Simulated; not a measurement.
## InTe, one cell by several methods

```yaml
crystal:
  lattice:
    - [0.00000, 2.88500, 2.88500]
    - [2.88500, 0.00000, 2.88500]
    - [2.88500, 2.88500, 0.00000]
  atoms:
    - { symbol: In, position: [0.00000, 0.00000, 0.00000] }
    - { symbol: Te, position: [0.50000, 0.50000, 0.50000] }
```

Atom numbers follow the list: In1, Te2.

The geometry is COD entry 1537681, unchecked; take it as a test cell.

No spin–orbit coupling, which matters for the heavy atoms here.

Methods: DFT, LDA, PAW with the program's default frozen-core files, scalar-relativistic; DFT, LDA, all-electron LAPW, scalar-relativistic.

For PAW: a Γ-centred 10×10×10 k mesh, Fermi–Dirac smearing of 0.03 eV, cutoff 420 eV, no spin polarisation; the PAW files were made with PBE, and the program remakes their frozen cores for this functional. LAPW targets a basis error of 0.5 meV/atom. The runs share mesh, smearing and spin set-up. Plane-wave (PAW) pressures include the program's estimate of the Pulay term.

Stress and pressure are positive in compression.

Levels count from the Fermi level.

```csv
quantity,PAW,LAPW
pressure (GPa),13.39,13.42
highest filled level at Γ (eV),-1.568,-1.568
lowest empty level at Γ (eV),5.293,5.293
highest filled level at X (eV),-4.370,-4.371
lowest empty level at X (eV),1.963,1.963
highest filled level at W (eV),-5.859,-5.859
lowest empty level at W (eV),0.505,0.506
```

PAW's pressure differs from the LAPW value by -0.03 GPa.

Of two timed runs behind this (inputs of 2 atoms), the shorter took 5.5 s of wall time and the longer 18 s, on one thread (processor not recorded). The program was a development build.
